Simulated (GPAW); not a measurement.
# NbIr (P4/mmm) in GPAW: phonons with PBE

Aim: the phonons of NbIr with PBE.

Everything below comes from runs of GPAW 26.7.0. Logs are shortened: lines on timing, memory, paths and dates and some standing lists are left out, and cuts for length are marked. The log counts tension as positive stress, the text compression.

### Step 1. Starting point

It takes space group P4/mmm (No. 123, tetragonal). The conventional cell has a = 2.850 Å, b = 2.850 Å, c = 3.861 Å, α = 90.00°, β = 90.00°, γ = 90.00°. Around Ir (site symmetry 4/mmm) lie 8 Nb at 2.79 Å and 4 Ir at 2.85 Å. Around Nb (site symmetry 4/mmm) lie 8 Ir at 2.79 Å and 4 Nb at 2.85 Å.

### Step 2. Phonons, PBE

run.py

```python
import json
import numpy as np
from ase import Atoms
from ase.constraints import FixSymmetry
from ase.filters import FrechetCellFilter
from ase.io import read, write
from ase.optimize import BFGS
from phonopy import Phonopy
from phonopy.structure.atoms import PhonopyAtoms
from gpaw import GPAW, PW

atoms = read('POSCAR')

calc = GPAW(mode=PW(600),
            xc='PBE',
            kpts={'size': (7, 7, 5), 'gamma': True},
            occupations={'name': 'fermi-dirac', 'width': 0.05},
            nbands=27,
            convergence={'density': 1e-06, 'eigenstates': 1e-09},
            maxiter=150,
            txt='gpaw.txt')
atoms.calc = calc
atoms.set_constraint(FixSymmetry(atoms))
BFGS(FrechetCellFilter(atoms), trajectory='relax.traj', logfile='-').run(fmax=0.005, steps=40)
atoms.set_constraint()
energy = atoms.get_potential_energy()
forces = atoms.get_forces()
stress = atoms.get_stress()
calc.write('gs.gpw')
write('result.traj', atoms)
print('Cell:', atoms.cell.cellpar().round(4))
print(atoms.get_scaled_positions().round(5))

def force_constants(scale):
    unit = PhonopyAtoms(symbols=atoms.get_chemical_symbols(), cell=atoms.cell[:] * scale**(1 / 3),
                        scaled_positions=atoms.get_scaled_positions())
    ph = Phonopy(unit, supercell_matrix=np.diag([1, 1, 1]), primitive_matrix=np.eye(3), symprec=1e-4)
    ph.generate_displacements(distance=0.01)
    forces = []
    for i, sc in enumerate(ph.supercells_with_displacements):
        a = Atoms(sc.symbols, cell=sc.cell, scaled_positions=sc.scaled_positions, pbc=True)
        c = GPAW(mode=PW(510),
                 xc='PBE',
                 kpts={'size': (7, 7, 5), 'gamma': True},
                 occupations={'name': 'fermi-dirac', 'width': 0.05},
                 nbands=27,
                 convergence={'density': 1e-06, 'eigenstates': 1e-09},
                 maxiter=150,
                 txt=f'disp-{scale:.3f}-{i:02d}.txt')
        a.calc = c
        f = a.get_forces()
        forces.append(f - f.mean(axis=0))
        print(f'displacement {i}: drift', f.mean(axis=0).round(5), flush=True)
    ph.forces = forces
    ph.produce_force_constants()
    ph.symmetrize_force_constants()
    return ph

qpoints = [[0.0, 0.0, 0.0]]
results = {}
for scale in [1.0]:
    ph = force_constants(scale)
    ph.run_qpoints(qpoints)
    nu = ph.qpoints.frequencies * 33.35641  # THz to cm^-1
    results[f'{scale:.3f}'] = nu.tolist()
    for qp, f in zip(qpoints, nu):
        print(scale, np.round(qp, 4), f.round(2))
json.dump(results, open('phonons.json', 'w'))
```

POSCAR

```
NbIr
1.0
    2.8503474350      0.0000000000      0.0000000000
    0.0000000000      2.8503474350      0.0000000000
    0.0000000000      0.0000000000      3.8610000000
Ir Nb
1 1
Direct
    0.0000000000      0.0000000000      0.0000000000
    0.5000000000      0.5000000000      0.5000000000
```

Potentials or basis: GPAW PAW data sets (gpaw-data 1.2.1), pw.

Run with:

```bash
> OMP_NUM_THREADS=1 python run.py
```

gpaw.txt:

```text
__  _  _
 | _ |_)|_||  |
 |__||  | ||/\| - 26.7.0

Input parameters:
  mode=PW(ecut=600.0),
  convergence={'density': 1e-06, 'eigenstates': 1e-09},
  kpts=MonkhorstPack(size=(7, 7, 5), gamma=True),
  maxiter=150,
  nbands=27,
  occupations=Occupations(name='fermi-dirac', width=0.05),
  xc=XC(name='PBE')

Diagonalizing LCAO Hamiltonian
Converting LCAO to pw mode
   .------.
  /|      |
 * |      |
 | |  Nb  |
 | |      |
 | .------.
 |/      /
 Ir-----*

Atoms  # Å, Bohr magnetons
|   | symbol |        x |        y |        z |    initial magnetic moments |
|---|--------|----------|----------|----------|-----------------------------|
| 0 |     Ir | 0.000000 | 0.000000 | 0.000000 | ( 0.0000,  0.0000,  0.0000) |
| 1 |     Nb | 1.425174 | 1.425174 | 1.930500 | ( 0.0000,  0.0000,  0.0000) |

Unit cell  # Å
| periodic |        x |        y |        z |  lengths |    angles |
|----------|----------|----------|----------|----------|-----------|
|      yes | 2.850347 | 0.000000 | 0.000000 | 2.850347 | 90.000000 |
|      yes | 0.000000 | 2.850347 | 0.000000 | 2.850347 | 90.000000 |
|      yes | 0.000000 | 0.000000 | 3.861000 | 3.861000 | 90.000000 |

Number of symmetries: 16
Symmetry operations  # r_c * U_cc + t_c -> r_c
|    | kind |            matrix            |
|----|------|------------------------------|
|  0 |  E   |  1, 0, 0,  0, 1, 0,  0, 0, 1 |
|  1 |  σ   |  1, 0, 0,  0, 1, 0,  0, 0,-1 |
|  2 |  σ   |  1, 0, 0,  0,-1, 0,  0, 0, 1 |
|  3 |  C2  |  1, 0, 0,  0,-1, 0,  0, 0,-1 |
|  4 |  σ   |  0, 1, 0,  1, 0, 0,  0, 0, 1 |
|  5 |  C2  |  0, 1, 0,  1, 0, 0,  0, 0,-1 |
|  6 |  C4  |  0, 1, 0, -1, 0, 0,  0, 0, 1 |
|  7 |  S4  |  0, 1, 0, -1, 0, 0,  0, 0,-1 |
|  8 |  C4  |  0,-1, 0,  1, 0, 0,  0, 0, 1 |
|  9 |  S4  |  0,-1, 0,  1, 0, 0,  0, 0,-1 |
| 10 |  σ   |  0,-1, 0, -1, 0, 0,  0, 0, 1 |
| 11 |  C2  |  0,-1, 0, -1, 0, 0,  0, 0,-1 |
| 12 |  σ   | -1, 0, 0,  0, 1, 0,  0, 0, 1 |
| 13 |  C2  | -1, 0, 0,  0, 1, 0,  0, 0,-1 |
[... 203 lines left out ...]
Forces  # eV/Ang
|       x |       y |       z |
|---------|---------|---------|
| 0.00000 | 0.00000 | 0.00000 |  # Ir   0
| 0.00000 | 0.00000 | 0.00000 |  # Nb   1

Interpolating wave functions to new cell
   .------.
  /|      |
 * |      |
 | | Nb   |
 | |      |
 | .------.
 |/      /
 Ir-----*

Atoms  # Å, Bohr magnetons
|   | symbol |        x |        y |        z |    initial magnetic moments |
|---|--------|----------|----------|----------|-----------------------------|
| 0 |     Ir | 0.000000 | 0.000000 | 0.000000 | ( 0.0000,  0.0000,  0.0000) |
| 1 |     Nb | 1.431905 | 1.431905 | 1.934744 | ( 0.0000,  0.0000,  0.0000) |

Unit cell  # Å
| periodic |        x |        y |        z |  lengths |    angles |
|----------|----------|----------|----------|----------|-----------|
|      yes | 2.863809 | 0.000000 | 0.000000 | 2.863809 | 90.000000 |
|      yes | 0.000000 | 2.863809 | 0.000000 | 2.863809 | 90.000000 |
|      yes | 0.000000 | 0.000000 | 3.869488 | 3.869488 | 90.000000 |

Number of symmetries: 16
Symmetry operations  # r_c * U_cc + t_c -> r_c
|    | kind |            matrix            |
|----|------|------------------------------|
|  0 |  E   |  1, 0, 0,  0, 1, 0,  0, 0, 1 |
|  1 |  σ   |  1, 0, 0,  0, 1, 0,  0, 0,-1 |
|  2 |  σ   |  1, 0, 0,  0,-1, 0,  0, 0, 1 |
|  3 |  C2  |  1, 0, 0,  0,-1, 0,  0, 0,-1 |
|  4 |  σ   |  0, 1, 0,  1, 0, 0,  0, 0, 1 |
|  5 |  C2  |  0, 1, 0,  1, 0, 0,  0, 0,-1 |
|  6 |  C4  |  0, 1, 0, -1, 0, 0,  0, 0, 1 |
|  7 |  S4  |  0, 1, 0, -1, 0, 0,  0, 0,-1 |
|  8 |  C4  |  0,-1, 0,  1, 0, 0,  0, 0, 1 |
|  9 |  S4  |  0,-1, 0,  1, 0, 0,  0, 0,-1 |
| 10 |  σ   |  0,-1, 0, -1, 0, 0,  0, 0, 1 |
| 11 |  C2  |  0,-1, 0, -1, 0, 0,  0, 0,-1 |
| 12 |  σ   | -1, 0, 0,  0, 1, 0,  0, 0, 1 |
| 13 |  C2  | -1, 0, 0,  0, 1, 0,  0, 0,-1 |
[... 214 lines left out ...]
Atoms  # Å, Bohr magnetons
|   | symbol |        x |        y |        z |    initial magnetic moments |
|---|--------|----------|----------|----------|-----------------------------|
| 0 |     Ir | 0.000000 | 0.000000 | 0.000000 | ( 0.0000,  0.0000,  0.0000) |
| 1 |     Nb | 1.439137 | 1.439137 | 1.935423 | ( 0.0000,  0.0000,  0.0000) |

Unit cell  # Å
| periodic |         x |         y |         z |  lengths |    angles |
|----------|-----------|-----------|-----------|----------|-----------|
|      yes |  2.878274 |  0.000000 | -0.000000 | 2.878274 | 90.000000 |
|      yes |  0.000000 |  2.878274 |  0.000000 | 2.878274 | 90.000000 |
|      yes | -0.000000 | -0.000000 |  3.870846 | 3.870846 | 90.000000 |

Number of symmetries: 16
Symmetry operations  # r_c * U_cc + t_c -> r_c
|    | kind |            matrix            |
|----|------|------------------------------|
|  0 |  E   |  1, 0, 0,  0, 1, 0,  0, 0, 1 |
|  1 |  σ   |  1, 0, 0,  0, 1, 0,  0, 0,-1 |
|  2 |  σ   |  1, 0, 0,  0,-1, 0,  0, 0, 1 |
|  3 |  C2  |  1, 0, 0,  0,-1, 0,  0, 0,-1 |
|  4 |  σ   |  0, 1, 0,  1, 0, 0,  0, 0, 1 |
|  5 |  C2  |  0, 1, 0,  1, 0, 0,  0, 0,-1 |
|  6 |  C4  |  0, 1, 0, -1, 0, 0,  0, 0, 1 |
|  7 |  S4  |  0, 1, 0, -1, 0, 0,  0, 0,-1 |
|  8 |  C4  |  0,-1, 0,  1, 0, 0,  0, 0, 1 |
|  9 |  S4  |  0,-1, 0,  1, 0, 0,  0, 0,-1 |
| 10 |  σ   |  0,-1, 0, -1, 0, 0,  0, 0, 1 |
| 11 |  C2  |  0,-1, 0, -1, 0, 0,  0, 0,-1 |
| 12 |  σ   | -1, 0, 0,  0, 1, 0,  0, 0, 1 |
| 13 |  C2  | -1, 0, 0,  0, 1, 0,  0, 0,-1 |
[... 187 lines left out ...]
|         20 |        24.198 |     0.000 |
|         21 |        26.182 |     0.000 |
|        ... |               |           |
|         26 |        33.430 |     0.000 |

No gap
No difference between direct/indirect transitions

Stress tensor  # eV/Ang^3
|         x |         y |        z |
|-----------|-----------|----------|
| -0.003431 |  0.000000 | 0.000000 |
|  0.000000 | -0.003431 | 0.000000 |
|  0.000000 |  0.000000 | 0.013115 |

Forces  # eV/Ang
|        x |        y |       z |
|----------|----------|---------|
|  0.00000 |  0.00000 | 0.00000 |  # Ir   0
| -0.00000 | -0.00000 | 0.00000 |  # Nb   1

Interpolating wave functions to new cell

           Nb

       Ir

Atoms  # Å, Bohr magnetons
|   | symbol |        x |        y |        z |    initial magnetic moments |
|---|--------|----------|----------|----------|-----------------------------|
| 0 |     Ir | 0.000000 | 0.000000 | 0.000000 | ( 0.0000,  0.0000,  0.0000) |
| 1 |     Nb | 1.441192 | 1.441192 | 1.932441 | ( 0.0000,  0.0000,  0.0000) |

Unit cell  # Å
| periodic |         x |         y |         z |  lengths |    angles |
|----------|-----------|-----------|-----------|----------|-----------|
|      yes |  2.882384 |  0.000000 | -0.000000 | 2.882384 | 90.000000 |
|      yes |  0.000000 |  2.882384 | -0.000000 | 2.882384 | 90.000000 |
|      yes | -0.000000 | -0.000000 |  3.864883 | 3.864883 | 90.000000 |

Number of symmetries: 16
Symmetry operations  # r_c * U_cc + t_c -> r_c
|    | kind |            matrix            |
|----|------|------------------------------|
|  0 |  E   |  1, 0, 0,  0, 1, 0,  0, 0, 1 |
|  1 |  σ   |  1, 0, 0,  0, 1, 0,  0, 0,-1 |
|  2 |  σ   |  1, 0, 0,  0,-1, 0,  0, 0, 1 |
|  3 |  C2  |  1, 0, 0,  0,-1, 0,  0, 0,-1 |
|  4 |  σ   |  0, 1, 0,  1, 0, 0,  0, 0, 1 |
|  5 |  C2  |  0, 1, 0,  1, 0, 0,  0, 0,-1 |
|  6 |  C4  |  0, 1, 0, -1, 0, 0,  0, 0, 1 |
|  7 |  S4  |  0, 1, 0, -1, 0, 0,  0, 0,-1 |
|  8 |  C4  |  0,-1, 0,  1, 0, 0,  0, 0, 1 |
|  9 |  S4  |  0,-1, 0,  1, 0, 0,  0, 0,-1 |
| 10 |  σ   |  0,-1, 0, -1, 0, 0,  0, 0, 1 |
| 11 |  C2  |  0,-1, 0, -1, 0, 0,  0, 0,-1 |
| 12 |  σ   | -1, 0, 0,  0, 1, 0,  0, 0, 1 |
| 13 |  C2  | -1, 0, 0,  0, 1, 0,  0, 0,-1 |
[... 186 lines left out ...]
|         20 |        24.135 |     0.000 |
|         21 |        26.165 |     0.000 |
|        ... |               |           |
|         26 |        33.369 |     0.000 |

No gap
No difference between direct/indirect transitions

Stress tensor  # eV/Ang^3
|         x |         y |        z |
|-----------|-----------|----------|
| -0.000379 |  0.000000 | 0.000000 |
|  0.000000 | -0.000379 | 0.000000 |
|  0.000000 |  0.000000 | 0.012866 |

Forces  # eV/Ang
|       x |        y |       z |
|---------|----------|---------|
| 0.00000 |  0.00000 | 0.00000 |  # Ir   0
| 0.00000 | -0.00000 | 0.00000 |  # Nb   1

Interpolating wave functions to new cell

           Nb

       Ir

Atoms  # Å, Bohr magnetons
|   | symbol |        x |        y |        z |    initial magnetic moments |
|---|--------|----------|----------|----------|-----------------------------|
| 0 |     Ir | 0.000000 | 0.000000 | 0.000000 | ( 0.0000,  0.0000,  0.0000) |
| 1 |     Nb | 1.445810 | 1.445810 | 1.920693 | ( 0.0000,  0.0000,  0.0000) |
[... 212 lines left out ...]
|         20 |        24.033 |     0.000 |
|         21 |        26.178 |     0.000 |
|        ... |               |           |
|         26 |        33.301 |     0.000 |

No gap
No difference between direct/indirect transitions

Stress tensor  # eV/Ang^3
|        x |        y |        z |
|----------|----------|----------|
| 0.003514 | 0.000000 | 0.000000 |
| 0.000000 | 0.003514 | 0.000000 |
| 0.000000 | 0.000000 | 0.004939 |

Forces  # eV/Ang
|       x |       y |       z |
|---------|---------|---------|
| 0.00000 | 0.00000 | 0.00000 |  # Ir   0
| 0.00000 | 0.00000 | 0.00000 |  # Nb   1

Interpolating wave functions to new cell
[... 221 lines left out ...]
|         20 |        24.061 |     0.000 |
|         21 |        26.208 |     0.000 |
|        ... |               |           |
|         26 |        33.347 |     0.000 |

No gap
No difference between direct/indirect transitions

Stress tensor  # eV/Ang^3
|        x |        y |        z |
|----------|----------|----------|
| 0.001392 | 0.000000 | 0.000000 |
| 0.000000 | 0.001392 | 0.000000 |
| 0.000000 | 0.000000 | 0.001358 |

Forces  # eV/Ang
|       x |       y |       z |
|---------|---------|---------|
| 0.00000 | 0.00000 | 0.00000 |  # Ir   0
| 0.00000 | 0.00000 | 0.00000 |  # Nb   1

Interpolating wave functions to new cell
[... 229 lines left out ...]
Stress tensor  # eV/Ang^3
|         x |         y |         z |
|-----------|-----------|-----------|
| -0.000001 |  0.000000 |  0.000000 |
|  0.000000 | -0.000001 |  0.000000 |
|  0.000000 |  0.000000 | -0.000007 |

Forces  # eV/Ang
|       x |        y |       z |
|---------|----------|---------|
| 0.00000 | -0.00000 | 0.00000 |  # Ir   0
| 0.00000 |  0.00000 | 0.00000 |  # Nb   1

# Writing to gs.gpw (mode='')
```

Run time: 3.4 min. Hardware: 1 thread of Arm Neoverse V1, shared host; peak memory 0.28 GiB.

Results:

```
Free energy                            : -20.8057 eV
Relaxed volume                         : 16.02 Å³/atom
Relaxed cell                           : a = 2.890 Å, b = 2.890 Å, c = 3.836 Å, α = 90.00°, β = 90.00°, γ = 90.00°
Space group after relaxing (to 0.05 Å) : P4/mmm (No. 123)
Pressure after relaxing                : 0.0 GPa
Band gap on the k mesh                 : none (metal or under the smearing width)
Highest phonon frequency at Γ          : 200 cm⁻¹
```

Final structure:
```
Ir Nb
1.0
     2.89011    0.00000    0.00000
     0.00000    2.89011    0.00000
     0.00000    0.00000    3.83601
Ir Nb
1 1
Direct
  0.00000 0.00000 0.00000
  0.50000 0.50000 0.50000
```

Levels at points of the mesh, in eV from the Fermi level:
| k point | band 10 | band 11 | band 12 | band 13 | band 14 | band 15 | band 16 | band 17 | band 18 | band 19 |
| --- | --- | --- | --- | --- | --- | --- | --- | --- | --- | --- |
| (0.00, 0.00, 0.00) | -5.38 | -2.31 | -2.31 | -0.82 | -0.47 | 1.51 | 3.94 | 4.19 | 4.27 | 4.27 |

Phonon frequencies in cm⁻¹ (negative: imaginary):
```tsv
q point	frequencies
(0.000, 0.000, 0.000)	0 0 0 138 138 200
```

Caveat: the cutoff is short for stress and forces, so pressures can be off by a GPa or more. The run has no spin-orbit coupling, so splittings on Ir are missing.
